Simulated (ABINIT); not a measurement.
Crystal: TlBiTe2.

```
Bi Tl Te
1.0
     2.26333    1.30673    7.70588
    -2.26333    1.30673    7.70588
     0.00000   -2.61347    7.70588
Bi Tl Te
1 1 2
Direct
  0.50000 0.50000 0.50000
  0.00000 0.00000 0.00000
  0.25000 0.25000 0.25000
  0.75000 0.75000 0.75000
```

Base run:

- Program: ABINIT 10.8.3 (patched build)
- Functional: r2SCAN
- Potentials or basis: JTH PAW PBE v2.0
- Cutoff: 707 eV
- k mesh: 7 × 7 × 7
- Occupations: fermi-dirac, width 0.05 eV
- Spin: no spin polarisation

Its results: band gap on the k mesh 0.48 eV, direct; pressure -0.2 GPa; largest force 0.907 eV/Å.

The run is repeated on the same cell with these changes: functional from r2SCAN to PBEsol; cutoff from 707 eV to 599 eV; fine-grid cutoff from 1306.15 eV to 1197.3 eV. What comes out?

Band gap on the k mesh 0.26 eV, direct; pressure -1.8 GPa; largest force 0.795 eV/Å.

Caveats: the PAW data sets were made with another functional, which shifts forces and pressure a little; spin-orbit coupling is left out, which as a rule narrows the gap of such compounds by several tenths of an eV; the cell's inner coordinates are idealised or old, which leaves forces on the atoms.

Wall time of the runs with 4 atoms in the input: PBEsol band structure, 3.7 min; r2SCAN band structure, 14 min. They ran on 4 MPI ranks of Arm Neoverse V2. Launch command: `mpirun --bind-to none -np 4 abinit run.abi > log 2>&1`. This isn't a like-for-like benchmark. The hosts were shared with other jobs, which can slow a run.
